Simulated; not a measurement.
# AlBW: computed DOS

```cif
data_structure
_symmetry_space_group_name_H-M 'P 1'
_symmetry_Int_Tables_number 1
_cell_length_a 7.1348
_cell_length_b 7.1348
_cell_length_c 3.1020
_cell_angle_alpha 90.000
_cell_angle_beta 90.000
_cell_angle_gamma 154.069
_cell_volume 69.05
loop_
_atom_site_label
_atom_site_type_symbol
_atom_site_fract_x
_atom_site_fract_y
_atom_site_fract_z
_atom_site_occupancy
Al1 Al 0.69942 0.30058 0.25000 1
Al2 Al 0.30058 0.69942 0.75000 1
B1 B 0.53550 0.46450 0.25000 1
B2 B 0.46450 0.53550 0.75000 1
W1 W 0.08998 0.91002 0.75000 1
W2 W 0.91002 0.08998 0.25000 1
```

The runs use the primitive cell with vectors (1.601, -6.953, 0.000), (1.601, 6.953, 0.000), (0.000, 0.000, 3.102) Å, to which the k mesh refers.

The cell is COD entry 4343329, as deposited and not checked against the literature; nothing was relaxed.

Spin–orbit coupling is left out, though it moves levels of the heavy atoms by tenths of an eV or more.

These are results of an electronic-structure code, DFT, PBE, all-electron LAPW, scalar-relativistic, not measurements.

Numerical set-up: a Γ-centred 9×9×9 k mesh, Fermi–Dirac smearing of 0.05 eV, basis error target 1 meV/atom, no spin polarisation.

Problem. Which of the resolved shells contributes most within 0.3 eV of the Fermi level?

Solution. W 5d, with 71 % of all states there; Al 3p follows with 13 %.

Problem. Where is the centre of the filled W 5d states between -14 eV and the top of the filled states?

Solution. -3.89 eV from the Fermi level.

Problem. Tabulate the density of states.

Solution. States per eV and cell, averaged over 0.4 eV, from -5.8 to 4.0 eV, with energies (bin centres) from the Fermi level; empty bins are left out. The partial columns, the largest 3 alone, are projections on Löwdin-orthogonalised atomic shells (those that the program's projection atoms carry: the occupied ones and, for some elements, an empty d or f shell; other empty shells have no column), summed over atoms of an element. Weights on diffuse s and p shells depend on that basis and aren't pure angular character.
```json
{"E (eV)": "-5.7", "total": "2.35", "W 5d": "0.87", "Al 3p": "0.34", "B 2p": "0.86"}
{"E (eV)": "-5.3", "total": "2.68", "W 5d": "1.01", "Al 3p": "0.48", "B 2p": "0.95"}
{"E (eV)": "-4.9", "total": "3.17", "W 5d": "1.26", "Al 3p": "0.63", "B 2p": "1.06"}
{"E (eV)": "-4.5", "total": "4.22", "W 5d": "1.83", "Al 3p": "0.90", "B 2p": "1.27"}
{"E (eV)": "-4.1", "total": "2.83", "W 5d": "1.58", "Al 3p": "0.65", "B 2p": "0.47"}
{"E (eV)": "-3.7", "total": "2.28", "W 5d": "1.41", "Al 3p": "0.49", "B 2p": "0.29"}
{"E (eV)": "-3.3", "total": "1.78", "W 5d": "1.09", "Al 3p": "0.36", "B 2p": "0.23"}
{"E (eV)": "-2.9", "total": "2.56", "W 5d": "1.48", "Al 3p": "0.56", "B 2p": "0.27"}
{"E (eV)": "-2.5", "total": "3.71", "W 5d": "2.13", "Al 3p": "0.90", "B 2p": "0.34"}
{"E (eV)": "-2.1", "total": "2.72", "W 5d": "1.49", "Al 3p": "0.59", "B 2p": "0.27"}
{"E (eV)": "-1.7", "total": "3.54", "W 5d": "2.31", "Al 3p": "0.64", "B 2p": "0.24"}
{"E (eV)": "-1.3", "total": "2.54", "W 5d": "1.93", "Al 3p": "0.34", "B 2p": "0.11"}
{"E (eV)": "-0.9", "total": "1.34", "W 5d": "0.99", "Al 3p": "0.18", "B 2p": "0.10"}
{"E (eV)": "-0.5", "total": "1.28", "W 5d": "0.94", "Al 3p": "0.15", "B 2p": "0.11"}
{"E (eV)": "-0.1", "total": "0.80", "W 5d": "0.57", "Al 3p": "0.11", "B 2p": "0.08"}
{"E (eV)": "0.3", "total": "1.31", "W 5d": "0.93", "Al 3p": "0.16", "B 2p": "0.13"}
{"E (eV)": "0.7", "total": "1.71", "W 5d": "1.17", "Al 3p": "0.20", "B 2p": "0.20"}
{"E (eV)": "1.1", "total": "2.72", "W 5d": "1.77", "Al 3p": "0.32", "B 2p": "0.33"}
{"E (eV)": "1.5", "total": "2.99", "W 5d": "1.87", "Al 3p": "0.32", "B 2p": "0.30"}
{"E (eV)": "1.9", "total": "3.06", "W 5d": "1.72", "Al 3p": "0.32", "B 2p": "0.44"}
{"E (eV)": "2.3", "total": "3.75", "W 5d": "2.14", "Al 3p": "0.38", "B 2p": "0.48"}
{"E (eV)": "2.7", "total": "3.83", "W 5d": "2.05", "Al 3p": "0.38", "B 2p": "0.49"}
{"E (eV)": "3.1", "total": "3.74", "W 5d": "1.69", "Al 3p": "0.42", "B 2p": "0.50"}
{"E (eV)": "3.5", "total": "4.54", "W 5d": "1.83", "Al 3p": "0.67", "B 2p": "0.72"}
{"E (eV)": "3.9", "total": "2.15", "W 5d": "0.71", "Al 3p": "0.30", "B 2p": "0.29"}
```

The run behind this (6 atoms in its input) took 2.3 min on 2 threads of Intel Xeon Platinum 8259CL (Skylake/Cascade Lake). Command: `dft run input.yaml --threads 2 --pin off --max-ram 6144MiB --backend cpu --events-out ev --progress --plain --runs-dir out`. The host was shared, so the time is rough. The program was a development build.
